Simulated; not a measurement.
# CsCdCl3: compression at zero temperature

An exercise on one series of results from a longer session: the logs are not shown, and one member is left open.

Computed with an electronic-structure code (DFT r2SCAN, scalar-relativistic, plane waves, PAW, unless a step's input says otherwise).

2 further runs of the same task are left out: 2 set aside as unsound or not needed.

## The structure to begin with

Symmetry: Pm-3m, No. 221, cubic system. Conventional cell: a = 5.257 Å, b = 5.257 Å, c = 5.257 Å, α = 90.00°, β = 90.00°, γ = 90.00°. Cs (site symmetry m-3m) is surrounded by 12 Cl at 3.72 Å. Cd (site symmetry m-3m) is surrounded by 6 Cl at 2.63 Å. Cl (site symmetry 4/mmm) is surrounded by 2 Cd at 2.63 Å and 4 Cs at 3.72 Å.

Coordinates:

```cif
data_structure
_symmetry_space_group_name_H-M 'Pm-3m'
_symmetry_Int_Tables_number 221
_cell_length_a 5.2573
_cell_length_b 5.2573
_cell_length_c 5.2573
_cell_angle_alpha 90.000
_cell_angle_beta 90.000
_cell_angle_gamma 90.000
_cell_volume 145.31
loop_
_atom_site_label
_atom_site_type_symbol
_atom_site_symmetry_multiplicity
_atom_site_Wyckoff_symbol
_atom_site_fract_x
_atom_site_fract_y
_atom_site_fract_z
_atom_site_occupancy
Cs1 Cs 1 a 0.00000 0.00000 0.00000 1
Cd1 Cd 1 b 0.50000 0.50000 0.50000 1
Cl1 Cl 3 c 0.00000 0.50000 0.50000 1
```

It is the result of an earlier relaxation at this level (volume 29.06 Å³/atom; gap on the mesh: 2.48 eV).

The first run:

The input, input.yaml:

```yaml
crystal:
  lattice:
    - [5.2573023083, 0.0, 0.0]
    - [0.0, 5.2573023083, 0.0]
    - [0.0, 0.0, 5.2573023083]
  atoms:
    - { symbol: Cs, position: [0.0, 0.0, 0.0] }
    - { symbol: Cd, position: [0.5, 0.5, 0.5] }
    - { symbol: Cl, position: [0.0, 0.5, 0.5] }
    - { symbol: Cl, position: [0.5, 0.0, 0.5] }
    - { symbol: Cl, position: [0.5, 0.5, 0.0] }
basis:
  ecutwfc: 500
kpoints:
  mp_grid: { grid: [6, 6, 6] }
  band_path: { path: [VBM, CBM], npoints: 2 }
hamiltonian:
  xc: r2scan
scf:
  occupations: { method: gaussian, width: 0.02 }
output:
  forces: true
  stress: true
  eigenvalues: true
checkpoint:
  read: start.run
  write: ck
  compress: false
  write_wavefunctions: false
  write_every: 100000
```

Started as:

```
$ dft run input.yaml --threads 1 --pin off --max-ram 2560MiB --backend cpu --events-out ev --progress --plain --runs-dir out
```

Steps of the session up to this table: The gap over the whole zone; Target pressure -2 GPa; Band edges over the zone at -2 GPa; Relaxing at 2 GPa; Band edges over the zone at 2 GPa; Relaxing at 5 GPa; Band edges over the zone at 5 GPa; 10 GPa; The gap over the whole zone at 10 GPa; Target pressure 20 GPa; Seeking the band edges at 20 GPa; Target pressure 40 GPa; Seeking the band edges at 40 GPa.

One table of the session follows, with a row left open; its other results are not shown here.

Lengths are those of the vectors of the cell that was run:

| P (GPa) | V (Å³/atom) | a (Å) | b (Å) | c (Å) | ΔH (eV/atom) |
| --- | --- | --- | --- | --- | --- |
| -2 | 31.01 | 5.372 | 5.372 | 5.372 | -0.374 |
| 0 | 29.06 | 5.257 | 5.257 | 5.257 | 0.000 |
| 2 | 27.66 | 5.171 | 5.171 | 5.171 | 0.354 |
| 5 | ? | ? | ? | ? | ? |
| 10 | 24.26 | 4.950 | 4.950 | 4.950 | 1.640 |
| 20 | 21.92 | 4.786 | 4.786 | 4.786 | 3.075 |
| 40 | 19.22 | 4.581 | 4.581 | 4.581 | 5.625 |

Q: Estimate the row for P (GPa) = 5 from the others.

Worked estimate for «V (Å³/atom)». A straight line through the neighbours (2, 27.66) and (10, 24.26) gives 27.66 + (24.26 − 27.66) × (5 − 2) / (10 − 2) = 26.39; a parabola fitted to 4 rows on both sides gives 26.27.

As computed: V (Å³/atom): 26.12; a (Å): 5.074; b (Å): 5.074; c (Å): 5.074; ΔH (eV/atom): 0.856. In «V (Å³/atom)» the line misses by +0.27 and the parabola by +0.15.

ΔH is E + PV over the energy at zero pressure; a, b and c are the vectors of the computed cell.

Time and hardware: 13 of the runs behind this (inputs of 5 atoms) needed 21 to 52 s of wall time each (median 33 s), on one thread of Arm Neoverse V1. For example: r2SCAN cell relaxation, 33 s. The hosts were shared, so the times are rough. The program was a development build.
